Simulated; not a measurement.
The system is TiOs.

```xyz
2
Lattice="3.0800 0.0000 0.0000 0.0000 3.0800 0.0000 0.0000 0.0000 3.0800" Properties=species:S:1:pos:R:3 pbc="T T T"
Os    0.0000    0.0000    0.0000
Ti    1.5400    1.5400    1.5400
```

Base run:

- Program: an electronic-structure code
- Functional: PBEsol
- Potentials or basis: built-in PAW
- Cutoff: 420 eV (not typed: the program's choice for these potentials)
- k mesh: 7 × 7 × 7
- Occupations: fermi-dirac, width 0.05 eV
- Spin: no spin polarisation

Its results: band gap on the k mesh none (metal or under the smearing width); pressure -4.0 GPa.

Problem. The run is repeated on the same cell with these changes: functional from PBEsol to PBE; k mesh from 7 × 7 × 7 to 9 × 9 × 9. What comes out?

Solution. Band gap on the k mesh none (metal or under the smearing width); pressure 3.7 GPa.

Several settings changed at once, so the effect can't be laid on one alone.

Caveats: spin-orbit coupling is left out, which moves the levels of the heavy elements (some runs); the PAW data sets come from PBE, with cores solved anew for the run's functional, which leaves a small shift of forces and pressure (some runs).

Wall time of the runs with 2 atoms in the input: PBE single point, 0.7 s; PBEsol band structure, 1.2 s. They ran on 2 threads of Arm Neoverse V2. Each time covers all that its run computed. The hosts were shared, and the program was a development build.
